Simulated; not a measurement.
# LiGaO2: how the settings move a single-point run

How sensitive is a single-point run of LiGaO2 to its settings? A reference run comes first, then one run with altered input.

Program: an electronic-structure code. Level of theory: reference: DFT, PBE, all-electron PAW with datasets made for the crystal, scalar-relativistic. These are calculated values, not measurements.

### 1 The starting structure

It takes space group R-3m (No. 166, trigonal). The conventional cell has a = 2.911 Å, b = 2.911 Å, c = 14.466 Å, α = 90.00°, β = 90.00°, γ = 120.00°. Li (site symmetry -3m) has 6 O at 2.14 Å as nearest neighbours. Around Ga (site symmetry -3m) lie 6 O at 2.00 Å. O (site symmetry 3m) is surrounded by 3 Ga at 2.00 Å and 3 Li at 2.14 Å.

Coordinates:

```xyz
4
Lattice="1.4557 0.8404 4.8220 -1.4557 0.8404 4.8220 0.0000 -1.6808 4.8220" Properties=species:S:1:pos:R:3 pbc="T T T"
Li    0.0000    0.0000    0.0000
Ga    0.0000    0.0000    7.2330
O     0.0000    0.0000    3.4964
O     0.0000    0.0000   10.9696
```

### 2 The reference run

input.yaml

```yaml
crystal:
  lattice:
    - [1.4556500524, 0.8404199496, 4.822]
    - [-1.4556500524, 0.8404199496, 4.822]
    - [0.0, -1.6808398992, 4.822]
  atoms:
    - { symbol: Li, position: [0.0, 0.0, 0.0] }
    - { symbol: Ga, position: [0.5, 0.5, 0.5] }
    - { symbol: O, position: [0.2417, 0.2417, 0.2417] }
    - { symbol: O, position: [0.7583, 0.7583, 0.7583] }
kpoints:
  mp_grid: { grid: [10, 10, 10] }
  band_path:
    path:
      - [0.0, 0.0, 0.0]
      - [0.5, 0.5, 0.5]
      - [0.8130823072, 0.1869176928, 0.5]
      - [0.5, -0.1869176928, 0.1869176928]
      - [0.5, 0.0, 0.0]
      - [0.0, 0.0, 0.0]
      - [0.3434588464, -0.3434588464, 0.0]
      - [0.6565411536, 0.0, 0.3434588464]
      - [0.5, 0.0, 0.5]
    npoints: 8
scf:
  occupations: { method: fermi_dirac, width: 0.03 }
hamiltonian:
  xc: pbe
  pseudopotentials: { kind: all_electron, datasets: crystal }
output:
  forces: true
  stress: true
  eigenvalues: true
  efg: { contact_densities: true }
```

The run is started by

```
$ dft run input.yaml --threads 1 --pin off --max-ram 3072MiB --backend cpu --events-out ev --progress --plain --runs-dir out
```

From the output:

```text
[...]
Basis set: ecut = 460 eV, 791 PW (Γ), FFT grids on a1−a3, a2−a3, a3, exchange–correlation on 48×48×72 points (8 copies of the dense FFT grid, shifted against one another)
[...]
k-points: 116 of 1000
[...]
SCF iter   1: F=—  HF=-57206.835206 eV  |F-HF|=—  |Δ(HF+E_count)|=         —  Δρ=1.64e-1  dr2=9.68e0  ethr=3.70e-2  ⟨swp⟩=2.0  Hψ=10152  notcnv=0
preconditioner: auto → none  [insulator: Δε(μ)=5.503 eV  Ē_g=17.853 eV  σ=0.030 eV  W_gap=1.00  n_scr=8 (ndim 8)  ℏωp=31.8 eV  f_vac=0.000  D(μ)=0.00/eV (n_scr^D=0)  ε∞_Penn≈4.2]
SCF iter   2: F=—  HF=-57204.708028 eV  |F-HF|=—  |Δ(HF+E_count)|=    2.13e0  Δρ=1.00e-1  dr2=2.01e0  ethr=3.70e-2  ⟨swp⟩=3.6  Hψ=5338  notcnv=0  defer=2
[...]
SCF iter   8: F=—  HF=-57204.119214 eV  |F-HF|=—  |Δ(HF+E_count)|=   1.71e-6  Δρ=2.03e-5  dr2=3.45e-7  ethr=5.83e-9  ⟨swp⟩=3.0  Hψ=4757  notcnv=0
SCF iter   9: F=-57204.119214 eV  HF=-57204.119214 eV  |F-HF|=1.32e-9  |Δ(HF+E_count)|=   1.33e-7  Δρ=2.38e-6  dr2=1.80e-9  ethr=1.33e-9  ⟨swp⟩=3.0  Hψ=4164  notcnv=0
[...]
SCF converged after 9 iterations
Free energy (F): -57204.119214 eV
[...]
E sigma→0 (E₀):  -57204.119214 eV
[...]
Fermi energy:    10.620018 eV
[...]
  P = ⅓ Tr σ = 6.0478 GPa (60.478 kbar)
[...]
```

It took 43 s on 1 thread of Arm Neoverse V1, shared host; peak memory 0.96 GiB.

### 3 Variant: xc_grid 3

input.yaml: that of step 2 with these lines changed.

```diff
@@ -34 +34,3 @@
   efg: { contact_densities: true }
+basis:
+  xc_grid: 3
```

The run is started by

```
$ dft run input.yaml --threads 1 --pin off --max-ram 3072MiB --backend cpu --events-out ev --progress --plain --runs-dir out
```

Standard output:

```text
basis.fft_grid_basis auto: the FFT boxes are laid along the combinations [[1, 0, -1], [0, 1, -1], [0, 0, 1]] of the cell's own vectors, 2.911, 2.911 and 5.107 Å long. The dense box has 24×24×36 points. Along the cell's own vectors, as sized, it would have 36×36×36, 2.25 times as many. Of the 12 symmetry operations that the crystal satisfies within crystal.symmetry.tolerance (time reversal apart; of a slab, those that keep its plane) the dense box along the cell's own vectors carries 12, and the one as laid loses 8 of those. basis.fft_grid_basis: typed keeps the cell's own vectors: state it where this run's energies or levels are differenced outside the engine with another run's, or held beside a run that keeps those vectors.
hamiltonian.pseudopotentials.datasets: crystal makes datasets for this crystal and solves the spheres of its atoms anew in each pass: cutoff 460.0 eV, the density's 1840.0 eV; for an error of 0.50 meV an atom under PBE, 2.0 meV for the cell; an energy difference from a run of another recipe may be off by several times the error for the cell, under r2SCAN by more, where some 0.1 meV an atom stays at smaller errors; Li in spheres of 1.217 Å, 1 of its electrons in bands, 2 on its site; O in spheres of 0.921 Å, 6 of its electrons in bands; Ga in spheres of 1.074 Å, 13 of its electrons in bands, 8 on its site; only band paths and densities of states list, in semicore columns, the levels of the semicore shells that are solved separately: 1s of Li, 3s of Ga, 3p of Ga
Engine: dft
Pseudopotentials: kind: all_electron
Pseudopotential: Li, paw, valence charge 3, recommended cutoff 460 eV (normal), Koelling and Harmon's equation, gaussian nucleus
Pseudopotential: Ga, paw, valence charge 21, recommended cutoff 460 eV (normal), Koelling and Harmon's equation, gaussian nucleus
Pseudopotential: O, paw, valence charge 6, recommended cutoff 460 eV (normal), Koelling and Harmon's equation, gaussian nucleus
Functional definition: PBE
  parameter kappa = 0.804
  parameter beta = 0.06672455060314922
  exchange = pbe_x(kappa = kappa, mu = beta*pi^2/3)
  correlation = pbe_c(beta = beta)
Crystal: 4 atoms, lattice volume = 35.394 Å³
Basis set: ecut = 460 eV, 791 PW (Γ), FFT grids on a1−a3, a2−a3, a3, exchange–correlation on 72×72×108 points (27 copies of the dense FFT grid, shifted against one another)
Bands: 17, of which v1, the nominal top of the filled ones, is band 13 counted from 1 (12 counted from 0)
Symmetry: 12 space group operations
Space group: R-3m (ITA 166), of the structure as read, at distance tolerance 3.3e-5 Å
k-points: 116 of 1000
Non-local potential: Li, projectors of the file, l = 0: 1, l = 1: 1
Non-local potential: Ga, projectors of the file, l = 0: 1, l = 1: 1, l = 2: 2
Non-local potential: O, projectors of the file, l = 0: 1, l = 1: 2
PAW form: soft (Blöchl's): semilocal exchange-correlation on the pseudo side does not see the compensation charge
PAW one-centre angular grid: Li, 110 points (default); XC on its mesh's 2081 points in the sphere
PAW one-centre angular grid: Ga, 590 points (default); XC on its mesh's 1835 points in the sphere
PAW one-centre angular grid: O, 110 points (default); XC on its mesh's 1917 points in the sphere
Initial density: superposition of atomic densities (neutral atoms: chi_scale 0, normalization atom)
Initial wavefunctions: pseudopotential atomic-orbital guess
Functional: x = pbe(κ = 0.804, μ = 0.2195149727645171), c = pbe(β = 0.06672455060314922)
iter 1 solved again at ethr=3.70e-2 eV; its pass at ethr=1.00e-1 eV (dr2=9.61e0 eV) is discarded
SCF iter   1: F=—  HF=-57206.835205 eV  |F-HF|=—  |Δ(HF+E_count)|=         —  Δρ=1.64e-1  dr2=9.68e0  ethr=3.70e-2  ⟨swp⟩=2.0  Hψ=10152  notcnv=0
preconditioner: auto → none  [insulator: Δε(μ)=5.503 eV  Ē_g=17.853 eV  σ=0.030 eV  W_gap=1.00  n_scr=8 (ndim 8)  ℏωp=31.8 eV  f_vac=0.000  D(μ)=0.00/eV (n_scr^D=0)  ε∞_Penn≈4.2]
SCF iter   2: F=—  HF=-57204.708028 eV  |F-HF|=—  |Δ(HF+E_count)|=    2.13e0  Δρ=1.00e-1  dr2=2.01e0  ethr=3.70e-2  ⟨swp⟩=3.6  Hψ=5338  notcnv=0  defer=2
iter 3 solved again at ethr=3.17e-4 eV; its pass at ethr=7.73e-3 eV (dr2=8.25e-2 eV) is discarded
SCF iter   3: F=—  HF=-57204.105847 eV  |F-HF|=—  |Δ(HF+E_count)|=   6.02e-1  Δρ=2.04e-2  dr2=8.30e-2  ethr=3.17e-4  ⟨swp⟩=2.4  Hψ=10112  notcnv=0  defer=6
SCF iter   4: F=—  HF=-57204.125246 eV  |F-HF|=—  |Δ(HF+E_count)|=   1.94e-2  Δρ=5.22e-3  dr2=5.66e-3  ethr=3.17e-4  ⟨swp⟩=3.6  Hψ=5029  notcnv=0  defer=11
SCF iter   5: F=—  HF=-57204.118248 eV  |F-HF|=—  |Δ(HF+E_count)|=   7.00e-3  Δρ=8.08e-4  dr2=1.75e-4  ethr=2.18e-5  ⟨swp⟩=3.1  Hψ=4665  notcnv=0  defer=7
SCF iter   6: F=—  HF=-57204.119199 eV  |F-HF|=—  |Δ(HF+E_count)|=   9.51e-4  Δρ=2.47e-4  dr2=1.37e-5  ethr=6.71e-7  ⟨swp⟩=3.0  Hψ=5062  notcnv=0  defer=5
SCF iter   7: F=—  HF=-57204.119212 eV  |F-HF|=—  |Δ(HF+E_count)|=   1.33e-5  Δρ=7.58e-5  dr2=1.52e-6  ethr=5.29e-8  ⟨swp⟩=3.0  Hψ=4190  notcnv=0
SCF iter   8: F=—  HF=-57204.119214 eV  |F-HF|=—  |Δ(HF+E_count)|=   1.71e-6  Δρ=2.03e-5  dr2=3.45e-7  ethr=5.83e-9  ⟨swp⟩=3.0  Hψ=4757  notcnv=0
SCF iter   9: F=-57204.119214 eV  HF=-57204.119214 eV  |F-HF|=1.35e-9  |Δ(HF+E_count)|=   1.33e-7  Δρ=2.38e-6  dr2=1.80e-9  ethr=1.33e-9  ⟨swp⟩=3.0  Hψ=4164  notcnv=0
SCF 1 converged in 9 iterations: F = -57204.119214 eV  dr2 = 1.80e-9
  Residual-converged pass: ⟨swp⟩=3.0  Hψ=4816  notcnv=0  max |occ|·‖R‖ = 6.4e-6 eV (tolerance 6.7e-6 eV)  dr2=2.08e-9  dr2_onsite=1.48e-9  max |Δocc| = 0.0e0
NSCF: frozen V_eff on 65 k-points
SCF converged after 9 iterations
Free energy (F): -57204.119214 eV
Harris-Foulkes:  -57204.119214 eV  (|F-HF|=1.35e-9)
Internal energy: -57204.119214 eV  (E = F + TS)
E sigma→0 (E₀):  -57204.119214 eV
Past the cutoff: the bands carry plane waves up to 1.75 times it, of which those up to 1.5 times it add -0.000112 eV an atom, each by itself; the spheres take 0.000105 eV an atom off the energy for waves past 1.75 times it
By the cutoff:   a pressure is off by up to 0.008 GPa (1.2 times the spheres' own share and the shells' term, over an atom's volume, and 0.004 GPa: a bound that held against runs at twice the plane waves)
Past the cutoffs: a stress includes 0.0028 GPa for waves and charges beyond them, in addition to the slope of what the spheres take
In the spheres:  the bands' charges fall short by 2.7e-6 e at most (sound up to 1e-3), those of shells solved beside the bands by 3.2e-8 e (sound up to 5e-4)
Fermi energy:    10.620018 eV
--- Per-component energies (eV) ---
  The terms above E_closure are by the made datasets' own strengths, without shells solved beside the bands.
--- Forces (eV/Å), atoms counted from 1 ---
  atom   1  Li    -0.00000000     0.00000000    -0.00000000
  atom   2  Ga    -0.00000000    -0.00000000    -0.00000000
  atom   3  O     -0.00000000    -0.00000000     0.29028797
  atom   4  O      0.00000000     0.00000000    -0.29028797
  max |Σ_I F_I| component: 5.25e-31 eV/Å
--- Stress (GPa, compression-positive) ---
        6.558042       0.000000       0.000000
        0.000000       6.558042       0.000000
        0.000000       0.000000       5.027264
  P = ⅓ Tr σ = 6.0478 GPa (60.478 kbar)
  It holds what live shells' own plane waves past their cutoff add
--- PAW observables at the nuclei: V_zz in 10²¹ V/m², potentials from the cell's mean, atoms counted from 1 ---
  atom   1  Li V_zz =    +0.022846   η = 0.0000   by run symmetry: allowed
            electrostatic potential = -172.587936 V   contact ρ = 94.456567 e/Å³
  atom   2  Ga V_zz =    +1.564803   η = 0.0000   by run symmetry: allowed
            electrostatic potential = -4132.368534 V   contact ρ = 187453.153407 e/Å³
  atom   3  O  V_zz =    -2.024967   η = 0.0000   by run symmetry: allowed
            electrostatic potential = -624.604864 V   contact ρ = 2157.497810 e/Å³
  atom   4  O  V_zz =    -2.024967   η = 0.0000   by run symmetry: allowed
            electrostatic potential = -624.604864 V   contact ρ = 2157.497810 e/Å³
--- Band table (eV; the first three rows and the last of 116) ---
  k-point 0: bands = ["-9.8282", "-7.9447", "-3.9969", "-3.9969", "-3.9404", "-3.7045", "-3.7045", "3.7219", "8.1250", "8.1250", "8.2824", "8.3362", "8.3362", "12.6246", "15.5436"]
  k-point 1: bands = ["-9.7078", "-7.9524", "-3.9701", "-3.9497", "-3.9152", "-3.7091", "-3.6887", "3.7701", "7.4044", "7.8932", "7.9031", "8.3204", "8.3658", "13.2028", "16.1323"]
  k-point 2: bands = ["-9.3722", "-7.9742", "-3.9141", "-3.9090", "-3.8339", "-3.7103", "-3.5656", "3.8675", "6.0466", "6.9883", "7.4702", "8.2374", "8.3134", "14.3563", "17.3249"]
  k-point 115: bands = ["-9.7139", "-8.1464", "-3.9963", "-3.9963", "-3.9142", "-3.7043", "-3.7043", "4.6397", "6.7599", "8.0474", "8.0474", "8.3986", "8.3986", "13.7257", "15.9083"]
```

It took 44 s on 1 thread of Arm Neoverse V1, shared host; peak memory 0.97 GiB.

The changed input (numerical grids) leaves the energy the same to the digits printed.

### 4 Side by side

| run | ending | energy change | pressure (GPa) | gap (eV) | force (eV/Å) | cycles | time |
| --- | --- | --- | --- | --- | --- | --- | --- |
| reference | converged | 0 | 6.0 | 4.12 | 0.29 | 9 | 43 s |
| 1: xc_grid 3 | converged | 0.0 meV/atom | 6.0 | 4.12 | 0.29 | 9 | 44 s |

Residual by cycle in the longest SCF loop of each run; runs are numbered as in the table. The quantity is the density residual dr2, in eV.

| cycle | reference | run 1 |
| --- | --- | --- |
| 1 | 9.68 | 9.68 |
| 2 | 2.01 | 2.01 |
| 3 | 0.083 | 0.083 |
| 4 | 0.00566 | 0.00566 |
| 5 | 1.7e-4 | 1.7e-4 |
| 6 | 1.4e-5 | 1.4e-5 |
| 7 | 1.5e-6 | 1.5e-6 |
| 8 | 3.4e-7 | 3.4e-7 |
| 9 | 1.8e-9 | 1.8e-9 |

**Reading.** The changed input (numerical grids) leaves the energy the same to the digits printed.

These are semilocal Kohn-Sham gaps, which aren't the measured quantity. Such gaps usually fall short of the measured ones.
